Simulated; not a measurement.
**What spin–orbit coupling does to the bands of ZrS**

```
CELL_PARAMETERS angstrom
0.00000 2.62351 2.62351
2.62351 0.00000 2.62351
2.62351 2.62351 0.00000
ATOMIC_POSITIONS crystal
Zr 0.00000 0.00000 0.00000
S 0.50000 0.50000 0.50000
```

Atoms are numbered in the order listed.

The cell is the one relaxed in the Materials Project (mp-1925), not relaxed further here; entries there can be hypothetical.

All numbers are computed: DFT, PBE, all-electron LAPW, scalar-relativistic; DFT, PBE, all-electron LAPW, Dirac equation with spin-orbit coupling.

The runs use a Γ-centred 11×11×11 k mesh, Fermi–Dirac smearing of 0.05 eV, basis error target 0.5 meV/atom, no spin polarisation.

Levels between -4 and -1 eV, each run counted from its own valence-band top where it has a gap, else its Fermi level. Scalar levels are listed once for both spins; with the coupling every spinor state is counted. Levels near the edges of the range can cross them.

(1) At Γ (0.000, 0.000, 0.000) the scalar-relativistic levels are -3.57 (×3), -1.37 (×3). What are they with spin–orbit coupling?

Answers

(1) -3.66 (×2), -3.53 (×4), -1.39 (×4), -1.33 (×2).

Of two timed runs behind this (inputs of 2 atoms), the shorter took 19 s of wall time and the longer 2.6 min, on one thread of Arm Neoverse V1 (where recorded). Launch command of the longer: `dft run input.yaml --threads 1 --pin off --max-ram 2048MiB --backend cpu --events-out ev --progress --plain --runs-dir out`. Some hosts were shared, and the program was a development build.
